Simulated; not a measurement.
Set up this calculation, as the native input.

* Task: single point
* Functional: PBE
* Potentials or basis: built-in PAW
* Cutoff: 420 eV (not typed: the program's choice for these potentials)
* k mesh: 10 × 10 × 5
* Occupations: fermi-dirac, width 0.05 eV
* Spin: no spin polarisation

The system is CuO.

```
CELL_PARAMETERS angstrom
2.30558 -1.72961 0.07281
2.31576 1.74354 0.04815
-0.70809 -0.03897 5.12907
ATOMIC_POSITIONS crystal
Cu 0.01425 0.47965 0.06043
Cu 0.47088 0.15407 0.47412
O 0.56927 0.29603 0.26394
O 0.44560 0.57025 0.70150
```

The cell isn't the ideal one: all atoms moved at random, sigma 0.25 Å a component, cell strained at random, sigma 0.03.

One way to write it, as run:

input.yaml

```yaml
crystal:
  lattice:
    - [2.30557528, -1.72961264, 0.07280659]
    - [2.31575566, 1.7435441, 0.04814864]
    - [-0.70809278, -0.03896755, 5.12906913]
  atoms:
    - { symbol: Cu, position: [0.01425322, 0.47964541, 0.06043223] }
    - { symbol: Cu, position: [0.47087971, 0.15406821, 0.47412017] }
    - { symbol: O, position: [0.56926815, 0.29603286, 0.26394272] }
    - { symbol: O, position: [0.44559892, 0.57025351, 0.70150487] }
hamiltonian:
  xc: pbe
  pseudopotentials: { kind: paw }
kpoints:
  mp_grid: { grid: [10, 10, 5] }
scf:
  occupations: { method: fermi_dirac, width: 0.05 }
output:
  forces: true
  stress: true
  eigenvalues: true
```

Potentials or basis: built-in PAW.

Run with:

```sh
$ dft run input.yaml --threads 2 --pin off --max-ram 5632MiB --backend cpu --events-out ev --progress --plain --runs-dir out
```

Results of the run:

```yaml
Pressure: 97.2 GPa
Largest_force: 42.017 eV/Å
Band_gap_on_the_k_mesh: none (metal or under the smearing width)
```

Caveat: the cell as given lies far from equilibrium; so large a pressure means that the cell lies far from this level's equilibrium, or that cutoff or potentials fall short; the pressure holds a Pulay correction of +0.9 GPa for the finite cutoff; the run has no spin polarisation; semilocal functionals often make such compounds metallic where correlation or magnetic order opens a gap, which also shifts bond lengths; forces of over 1 eV/Å show positions far from the minimum, so gaps and moduli don't describe the material at rest.

It took 33 s on 2 threads of AMD EPYC (Zen 3), with other jobs on the host, peak memory 0.5 GiB.
